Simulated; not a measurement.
**Ta₂Si: a faulty run and its cure**

Someone meant to compute Ta₂Si with r2SCAN, plane waves and PAW and wrote this input.

```yaml
crystal:
  lattice:
    - [-3.0877629443, 3.0877629443, 2.5236412193]
    - [3.0877629443, -3.0877629443, 2.5236412193]
    - [3.0877629443, 3.0877629443, -2.5236412193]
  atoms:
    - { symbol: Ta, position: [0.66359321, 0.83640679, 0.5] }
    - { symbol: Ta, position: [0.83640679, 0.33640679, 0.17281358], spin: 2.0 }
    - { symbol: Ta, position: [0.33640679, 0.16359321, 0.5] }
    - { symbol: Ta, position: [0.16359321, 0.66359321, 0.82718642] }
    - { symbol: Si, position: [0.25, 0.25, 0.0] }
    - { symbol: Si, position: [0.75, 0.75, 0.0] }
basis:
  ecutwfc: 500
kpoints:
  mp_grid: { grid: [10, 10, 10] }
hamiltonian:
  xc: r2scan
scf:
  occupations: { method: gaussian, width: 0.1 }
output:
  forces: true
  stress: true
  eigenvalues: true
  populations: true
magnetization:
  spin_polarized: false
```

Command:

```bash
dft run input.yaml --threads 1 --pin off --max-ram 2560MiB --backend cpu --events-out ev --progress --plain --runs-dir out
```

From the log:

```text
Error: inconsistent input (magnetization.spin_polarized): false but per-atom `spin:`, `per_species`, `initial_magnetization`, `magnetic_field`, or `spin_locking` is set
```

Problem. What is wrong, and how is it cured?

Solution. The fault is starting moments without spin polarisation. Moments need two spin channels. The cure is the moments removed, as this run is meant to be without spin (a magnetic crystal would need spin polarisation switched on instead).

The change to the input:

```diff
 crystal:
   atoms:
-    - { symbol: Ta, position: [0.83640679, 0.33640679, 0.17281358], spin: 2.0 }
+    - { symbol: Ta, position: [0.83640679, 0.33640679, 0.17281358] }
-magnetization:
-  spin_polarized: false
```

The mended run converges, with a pressure of -0.46 GPa, no gap.

The mended run took 44 s on 1 thread of AMD EPYC 7R43 64-Core Processor (Zen 3), on a shared host, peak memory 0.88 GiB.